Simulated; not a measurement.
BP: random displacements

Level of theory: DFT PBE, scalar-relativistic, plane waves, PAW. The runs took a 420 eV cutoff, a Γ-centred 6×6×6 mesh and Gaussian smearing (0.05 eV). No spin polarisation. Energies are free energies at this smearing, counted from the undisturbed cell; pressure is positive in compression.

Zero of the scan (relaxed at this level):

```
B P
1.0
     4.54830    0.00000    0.00000
     0.00000   -4.54830    0.00000
     0.00000    0.00000   -4.54830
B P
4 4
Direct
  0.00000 0.00000 0.00000
  0.50000 0.50000 0.00000
  0.50000 0.00000 0.50000
  0.00000 0.50000 0.50000
  0.75000 0.75000 0.75000
  0.25000 0.25000 0.75000
  0.25000 0.75000 0.25000
  0.75000 0.25000 0.25000
```

The atoms are displaced (Å, in the unstrained cell):

```
atom ux uy uz
  B1  -0.037  -0.077  -0.042
  B2   0.032  -0.029   0.003
  B3  -0.022  -0.026   0.028
  B4  -0.017   0.071  -0.065
  P5   0.010   0.027   0.029
  P6   0.034   0.034   0.055
  P7  -0.009   0.011  -0.011
  P8   0.010  -0.010   0.003
```

Strain (Voigt, engineering shear): (-0.0179, -0.0656, -0.0194, 0.0103, -0.0347, 0.0256).

Question: What are the energy change, the stress and the forces?

Answer: ΔE = 150.1 meV/atom; stress (xx, yy, zz, yz, xz, xy; compression positive) (18.05, 30.38, 18.11, -0.70, 11.57, -3.47) GPa; gap on the mesh 0.21 eV.
| atom | Fx (eV/Å) | Fy | Fz |
| --- | --- | --- | --- |
| B1 | 1.29 | 2.35 | 1.33 |
| B2 | -1.03 | 0.97 | -0.18 |
| B3 | 0.79 | 1.86 | 0.01 |
| B4 | 0.65 | -0.62 | 1.23 |
| P5 | 0.07 | -1.98 | -0.48 |
| P6 | -0.50 | -1.11 | -2.21 |
| P7 | -0.55 | -0.37 | 0.49 |
| P8 | -0.72 | -1.11 | -0.18 |

Cost: 1 run of about 0.3 core-minutes, on Arm Neoverse V2 (shared hosts).